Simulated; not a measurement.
## Varying the input for HfB

All trials start from this input:

```yaml
crystal:
  lattice:
    - [0.0, 2.31, 2.31]
    - [2.31, 0.0, 2.31]
    - [2.31, 2.31, 0.0]
  atoms:
    - { symbol: Hf, position: [0.5, 0.5, 0.5] }
    - { symbol: B, position: [0.0, 0.0, 0.0] }
basis:
  ecutwfc: 420
kpoints:
  mp_grid: { grid: [8, 8, 8] }
hamiltonian:
  xc: pbe
scf:
  occupations: { method: gaussian, width: 0.1 }
output:
  forces: true
  stress: true
  eigenvalues: true
```

Command:

```bash
dft run input.yaml --threads 1 --pin off --max-ram 1331MiB --backend cpu --events-out ev --progress --plain --runs-dir out
```

The run converges in 7 SCF iterations on 29 irreducible k-points: pressure 29.86 GPa, no gap.

The inputs are trials, many of them unsound on purpose. Their numbers show the effect of the settings and aren't properties of the material. Each trial's input is given as a difference from the reference's; energies are extrapolated to zero smearing where there is one, and pressure is positive in compression. Charged cells sit in a uniform background, and their pressures hang on that convention.

Trial 1:

```diff
 basis:
-  ecutwfc: 420
+  ecutwfc: 630
 hamiltonian:
+  dispersion: d4
 scf:
-  occupations: { method: gaussian, width: 0.1 }
+  occupations: { method: fermi_dirac, width: "100 K" }
+  max_iter: 30
+  convergence: { dr2_threshold: "1e-11 eV" }
```

The run converges in 8 SCF iterations on 29 irreducible k-points: pressure 25.22 GPa, no gap.

Trial 2 (volume scaled):

```diff
 crystal:
   lattice:
-    - [0.0, 2.31, 2.31]
-    - [2.31, 0.0, 2.31]
-    - [2.31, 2.31, 0.0]
+    - [0.0, 2.2827293233, 2.2827293233]
+    - [2.2827293233, 0.0, 2.2827293233]
+    - [2.2827293233, 2.2827293233, 0.0]
 kpoints:
-  mp_grid: { grid: [8, 8, 8] }
+  mp_grid: { grid: [6, 6, 6], shift: [0.97, 0.74, 0.15] }
 scf:
-  occupations: { method: gaussian, width: 0.1 }
+  occupations: { method: methfessel_paxton, width: 0.48 }
+relax:
+  adjacent_minimum: "off"
+  f_tol: 0.09
+  max_steps: 30
+  cell: { p_target: -3 }
```

The relaxation ends after 8 steps and 47 SCF iterations, 240 meV per atom in free energy under its start, at 14.38 Å³/atom: energy 152 meV per atom below the reference, pressure -3.00 GPa, no gap. It warns that the mesh lowers the symmetry.

Trial 3:

```diff
 basis:
-  ecutwfc: 420
+  ecutwfc: 310
 kpoints:
-  mp_grid: { grid: [8, 8, 8] }
+  mp_grid: { kspacing: 0.52 }
 scf:
-  occupations: { method: gaussian, width: 0.1 }
+  occupations: { method: fermi_dirac, width: "3000 K" }
+md:
+  timestep: 0.5
+  n_steps: 3
+  ensemble: nve
+  temperature: 1200
+  initial_velocities: maxwell_boltzmann
+  seed: 76
```

The trajectory runs its 3 steps, with temperatures 1200, 1197, 1187, 1171 K; at its end: pressure 31.10 GPa, largest force 0.296 eV/Å, no gap. It warns that the cutoff lies under the recommended one, 420 eV for these potentials; that the SCF threshold is loose for the stress.

Trial 4:

```diff
 basis:
-  ecutwfc: 420
+  ecutwfc: "15 Ha"
 kpoints:
-  mp_grid: { grid: [8, 8, 8] }
+  mp_grid: { grid: [6, 6, 6] }
 hamiltonian:
-  xc: pbe
+  xc: pbesol
 scf:
+  max_iter: 50
+relax:
+  adjacent_minimum: "off"
+  f_tol: 0.02
+md:
+  timestep: 0.5
+  n_steps: 4
+  ensemble: nvt_langevin
+  temperature: 100
+  initial_velocities: maxwell_boltzmann
+  seed: 62
```

The program refuses the input:

```text
Error: YAML parse error: relax, md: an input makes one kind of run: give each of these sections an input of its own (the manual's quickstart, § A run on a saved structure, says how one follows another)
```

Next try, with these keys changed back:

```diff
-relax:
-  adjacent_minimum: "off"
-  f_tol: 0.02
-md:
-  timestep: 0.5
-  n_steps: 4
-  ensemble: nvt_langevin
-  temperature: 100
-  initial_velocities: maxwell_boltzmann
-  seed: 62
```

The run converges in 6 SCF iterations on 16 irreducible k-points: pressure 23.57 GPa, no gap. It warns that the cutoff lies under the recommended one, 420 eV for these potentials.

Trial 5:

```diff
 kpoints:
-  mp_grid: { grid: [8, 8, 8] }
+  mp_grid: { grid: [4, 9, 3], shift: [0.61, 0.94, 0.77] }
 scf:
+  n_extra_bands: 12
+  max_iter: 20
```

The run converges in 7 SCF iterations on 108 irreducible k-points: energy 3.74 meV per atom below the reference, pressure 29.56 GPa, no gap. It warns that the mesh lowers the symmetry.

Trial 6 (one atom moved):

```diff
 crystal:
   atoms:
-    - { symbol: B, position: [0.0, 0.0, 0.0] }
+    - { symbol: B, position: [-0.0432900433, 0.0432900433, 0.0432900433] }
 basis:
+  ecutrho_ratio: 8
 kpoints:
-  mp_grid: { grid: [8, 8, 8] }
+  mp_grid: { kspacing: 1.2 }
 hamiltonian:
+  hubbard:
+    sites: [{ species: Hf, l: d, u_eff: 6.3 }]
+    projectors: ortho-atomic
+magnetization:
+  spin_polarized: true
+  initial_magnetization: 0.0
```

The run converges in 17 SCF iterations on 4 irreducible k-points: pressure 43.73 GPa, largest force 2.433 eV/Å, no gap, cell moment 0.50 μB. It warns that the count of filled bands differs between k-points; that the state may be a saddle point, with a lower one beside it; that no starting moments were given. Under a U the state reached may not be the lowest.

Trial 7 (origin moved):

```diff
 crystal:
   atoms:
-    - { symbol: Hf, position: [0.5, 0.5, 0.5] }
-    - { symbol: B, position: [0.0, 0.0, 0.0] }
+    - { symbol: Hf, position: [0.741, 1.404, 0.795], spin: 4.0 }
+    - { symbol: B, position: [0.241, 0.904, 0.295] }
+total_charge: 1
 kpoints:
-  mp_grid: { grid: [8, 8, 8] }
+  mp_grid: { kspacing: 0.42 }
 hamiltonian:
-  xc: pbe
+  xc: lda
 scf:
+  lower_state_search: "off"
+  convergence: { dr2_threshold: "1e-8 eV" }
 output:
+  populations: true
+magnetization:
+  spin_polarized: true
+  magnetic_field: [0, 0, 10]
```

The program refuses the input:

```text
Error: inconsistent input (magnetization.magnetic_field, magnetization.spin_polarized): is a list, and a spin_polarized run has one axis for its moments and the field — type the one component along it in T, or set noncollinear: true in place of spin_polarized: true
```

Next try, with these keys changed back:

```diff
 crystal:
   atoms:
-    - { symbol: Hf, position: [0.741, 1.404, 0.795], spin: 4.0 }
+    - { symbol: Hf, position: [0.741, 1.404, 0.795] }
 scf:
-  lower_state_search: "off"
 output:
-  populations: true
-magnetization:
-  spin_polarized: true
-  magnetic_field: [0, 0, 10]
```

The run converges in 9 SCF iterations on 16 irreducible k-points: pressure 81.20 GPa (with the neutralising background of the charged cell), no gap. It warns that the SCF threshold is loose for the stress.

Trial 8:

```diff
+total_charge: 32
 scf:
-  occupations: { method: gaussian, width: 0.1 }
+  occupations: { method: gaussian, width: 0.096 }
+  max_iter: 87
+magnetization:
+  magnetic_field: [0, 0, 5]
```

The program refuses the input:

```text
Error: inconsistent input (magnetization.spin_polarized): false but per-atom `spin:`, `per_species`, `initial_magnetization`, `magnetic_field`, or `spin_locking` is set
```

Next try, with these keys changed back:

```diff
-magnetization:
-  magnetic_field: [0, 0, 5]
```

The program refuses the input:

```text
Error: inconsistent input (total_charge): 32 leaves -3.000 electrons of the 29 valence electrons — a charged cell must keep at least one electron
```

Next try, with these keys changed back:

```diff
-total_charge: 32
```

The run converges in 7 SCF iterations on 29 irreducible k-points: energy 0.01 meV per atom above the reference, pressure 29.86 GPa, no gap.

Trial 9:

```diff
 basis:
-  ecutwfc: 420
+  ecutwfc: "46 Ry"
 kpoints:
+  band_path: { path: ["Γ", Z9, X], npoints: 5 }
 scf:
+  n_extra_bands: 2
+  max_iter: 96
+nspin: 2
```

The program refuses the input:

```text
Error: YAML parse error: error: line 13 column 22: kpoints.band_path.path[1]: unknown high-symmetry label `Z9` — for an off-label point use a fractional reciprocal coordinate `[kx, ky, kz]`, each a number such as 0.5 or 1/3
```

Next try, with these keys changed back:

```diff
 kpoints:
-  band_path: { path: ["Γ", Z9, X], npoints: 5 }
```

The program refuses the input:

```text
Error: YAML parse error: error: line 23 column 1: unknown field `nspin`, expected one of crystal, accuracy, basis, kpoints, hamiltonian, magnetization, projection, total_charge, correlation, batch, efield, external_charges, scf, relax, neb, saddle, md, ramp, phonons, dielectric, real_time, elastic, magnetic_configurations, gw, evaluate, workflow, output, checkpoint, execution
```

Next try, without the unknown key:

```diff
-nspin: 2
```

The run converges in 7 SCF iterations on 29 irreducible k-points: energy 1.36 meV per atom below the reference, pressure 29.84 GPa, no gap.

Trial 10:

```diff
 kpoints:
-  mp_grid: { grid: [8, 8, 8] }
+  mp_grid: { kspacing: 0.32 }
 hamiltonian:
+  hubbard: { sites: [{ species: Hf, l: d, u: 3.3, j: 0.33 }] }
```

The run converges in 8 SCF iterations on 29 irreducible k-points: pressure 34.74 GPa, no gap. It warns that the count of filled bands differs between k-points.